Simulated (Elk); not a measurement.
Crystal: BP.

```xyz
2
Lattice="0.0000 2.2690 2.2690 2.2690 0.0000 2.2690 2.2690 2.2690 0.0000" Properties=species:S:1:pos:R:3 pbc="T T T"
P     3.4035    3.4035    3.4035
B     0.0000    0.0000    0.0000
```

Program: Elk 11.2.3 (patched build). Alike in all runs: potentials or basis APW+lo; no spin polarisation; cell as given; smearing fermi-dirac 0.05 eV; rgkmax 8.

Task: Order these runs on this cell by their band gap on the k mesh, lowest first.
A. level LDA; k mesh 10 × 10 × 10; band path G-X-W-K-G-L-U-W-L-K; tasks [0, 21]; muffin-tin radii B 1.56, P 1.9 bohr; epsengy 1e-05; maxscl 120; mesh quality not flagged
B. level TB-mBJ; k mesh 10 × 10 × 10; band path G-X-W-K-G-L-U-W-L-K; tasks [0, 21]; muffin-tin radii B 1.56, P 1.9 bohr; epsengy 1e-05; maxscl 120; mesh quality not flagged
C. level B3LYP; k mesh 4 × 4 × 4; tasks [0, 5]; muffin-tin radii P 1.94, B 1.59 bohr; epsengy 0.0001; maxscl 60; mesh quality coarse

Result: A (1.19 eV), B (1.93 eV), C (3.36 eV).

Caveats: some runs use coarse meshes; some core charge leaks from the spheres (some runs); this is a model potential without an energy functional, so only levels have meaning (some runs).

A k mesh can miss the band edges.

Wall times with 2 atoms in the input: LDA band structure, 18 s on 4 threads of Intel Xeon Platinum 8375C (Ice Lake); TB-mBJ band structure, 47 s on 4 threads of Intel Xeon Platinum 8375C (Ice Lake); B3LYP single point, 9.3 min on 2 threads of Arm Neoverse V2. This isn't a like-for-like benchmark. The hosts were shared with other jobs, which can slow a run.
